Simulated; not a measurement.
**K₂CaC₂O₆: ⁴¹K nuclear quadrupole resonance**

Cell: a COD entry, taken as it stands.

Space group R-3m:H (No. 166); a = 5.3800, c = 18.1200 Å, γ = 120.00°.

```csv
site,Wyckoff,site symmetry,x,y,z
K,6c,3m,0.0000,0.0000,0.2130
Ca,3a,-3m,0.0000,0.0000,0.0000
C,6c,3m,0.0000,0.0000,0.5860
O,18h,.m,0.1380,0.8620,0.5860
```

One atom of each set is listed; the run and its k-mesh use a cell of 11 atoms with edges of 6.79, 6.79, 6.79 Å.

Level of theory: DFT, PBE, plane waves and PAW, scalar-relativistic, 420 eV cutoff, Γ-centred 5×5×5 k-points, Fermi–Dirac smearing 0.02 eV.

⁴¹K: I = 3/2, Q = 73.40 mb (year-2017 value). Static lattice, zero field.

(1) Predict the zero-field ⁴¹K lines of each site.

(2) And for K-39 (I = 3/2, Q = 60.30 mb) on K?

## Answers

(1) For I = 3/2 there is one line, ν = (|C_Q|/2)(1 + η²/3)^½.

```csv
site,atoms,V_zz (10²¹ V/m²),C_Q (MHz),η,line frequencies (MHz)
K,2,2.83,5.02,0.00,2.51
```

(2) C_Q scales with Q to 4.12 MHz, with lines at 2.06 MHz.

An axis of threefold or higher order runs through K, so V_zz lies along it and η is zero.

At this cell the principal stresses reach 5 GPa in size with PBE, which can matter for small gradients. The largest force is 0.7 eV/Å, so the atoms aren't at the calculated equilibrium and relaxing them would move these values.

Run time: a run of the calculation behind this (11 atoms in its input) took 8.8 s of wall time on one thread of Intel Xeon Platinum 8375C (Ice Lake), with a peak memory of 0.56 GiB. Command: `dft run input.yaml --threads 1 --pin off --max-ram 2560MiB --backend cpu --events-out ev --progress --plain --runs-dir out`. The host was shared, and the program was a development build.
